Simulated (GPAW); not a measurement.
NbRu3:

```
Ru Nb
1.0
     3.88511    0.00000    0.00000
     0.00000    3.88511    0.00000
     0.00000    0.00000    3.88511
Ru Nb
3 1
Direct
  0.50000 0.00000 0.50000
  0.50000 0.50000 0.00000
  0.00000 0.50000 0.50000
  0.00000 0.00000 0.00000
```

The cell comes from a database or a generator and needn't be the stable form of this composition.

| Quantity | Value |
| --- | --- |
| Program | GPAW 26.7.0 |
| Task | relaxation of cell and atoms |
| Functional | PBEsol |
| Dispersion | D3(BJ)+ATM |
| Potentials or basis | PAW data sets generated in the run's folder for this functional |
| Cutoff | 600 eV |
| Basis | pw |
| k mesh | 7 × 7 × 7 |
| Occupations | fermi-dirac, width 0.05 eV |
| Spin | no spin polarisation |

At the start: pressure -13.5 GPa; volume 14.66 Å³/atom.

How do energy, volume and symmetry change on relaxing?

Over 4 steps the energy falls by 29.7 meV/atom and the volume is 13.97 Å³/atom (-4.7 %); space group Pm-3m (No. 221, to 0.05 Å).

The path:
```
step  energy change (eV)  largest force (eV/Å)  pressure (GPa)  volume (Å³)
   1              0.0000                0.0000          -13.49        58.64
   2             -0.0558                0.0000          -10.12        57.87
   3             -0.1182                0.0000            0.70        55.73
   4             -0.1186                0.0000           -0.03        55.86
```

Final structure:
```
Ru Nb
1.0
     3.82270    0.00000    0.00000
     0.00000    3.82270    0.00000
     0.00000    0.00000    3.82270
Ru Nb
3 1
Direct
  0.50000 0.00000 0.50000
  0.50000 0.50000 0.00000
  0.00000 0.50000 0.50000
  0.00000 0.00000 0.00000
```

Caveat: the real-space grid changes only in steps as the cell moves; pairwise dispersion overbinds metals, which lowers pressure and volume.

Run time: the GPAW run behind this (4 atoms in its input) took 2.1 min of wall time on one thread of Intel Xeon Platinum 8488C (Sapphire Rapids). The host was shared with other jobs.
